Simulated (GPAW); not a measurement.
Sc:

```
CELL_PARAMETERS angstrom
3.30900 0.00000 0.00000
-1.65450 2.86568 0.00000
0.00000 0.00000 5.27330
ATOMIC_POSITIONS crystal
Sc 0.66667 0.33333 0.75000
Sc 0.33333 0.66667 0.25000
```

```yaml
Program: GPAW 26.7.0
Task: relaxation of cell and atoms
Functional: r2SCAN
Potentials_or_basis: GPAW PAW data sets (gpaw-data 1.2.1)
Cutoff: 600 eV
Basis: pw
k_mesh: 7 × 7 × 4
Occupations: fermi-dirac, width 0.05 eV
Spin: no spin polarisation
```

At the start: pressure -0.1 GPa; volume 25.00 Å³/atom.

Problem. How do energy, volume and symmetry change on relaxing?

Solution. Over 5 steps the energy falls by 4.3 meV/atom and the volume is 24.89 Å³/atom (-0.4 %); space group P6_3/mmc (No. 194, to 0.05 Å).

Step by step:
| step | energy change (eV) | largest force (eV/Å) | pressure (GPa) | volume (Å³) |
| --- | --- | --- | --- | --- |
| 1 | 0.0000 | 0.0000 | -0.10 | 50.00 |
| 2 | -0.0011 | 0.0000 | -0.10 | 49.99 |
| 3 | -0.0059 | 0.0001 | 0.09 | 49.65 |
| 4 | -0.0086 | 0.0000 | -0.03 | 49.80 |
| 5 | -0.0087 | 0.0001 | -0.02 | 49.78 |

Final structure:
```cif
data_structure
_symmetry_space_group_name_H-M 'P 1'
_symmetry_Int_Tables_number 1
_cell_length_a 3.3356
_cell_length_b 3.3356
_cell_length_c 5.1667
_cell_angle_alpha 90.000
_cell_angle_beta 90.000
_cell_angle_gamma 120.000
_cell_volume 49.78
loop_
_atom_site_label
_atom_site_type_symbol
_atom_site_fract_x
_atom_site_fract_y
_atom_site_fract_z
_atom_site_occupancy
Sc1 Sc 0.66667 0.33333 0.75000 1
Sc2 Sc 0.33333 0.66667 0.25000 1
```

Caveat: the real-space grid changes only in steps as the cell moves; the PAW data sets were made with another functional, which shifts forces and pressure a little.

The r2SCAN cell relaxation behind this (2 atoms in its input) took 6 min of wall time on one thread of Arm Neoverse V1. The host was shared, so the time is rough.
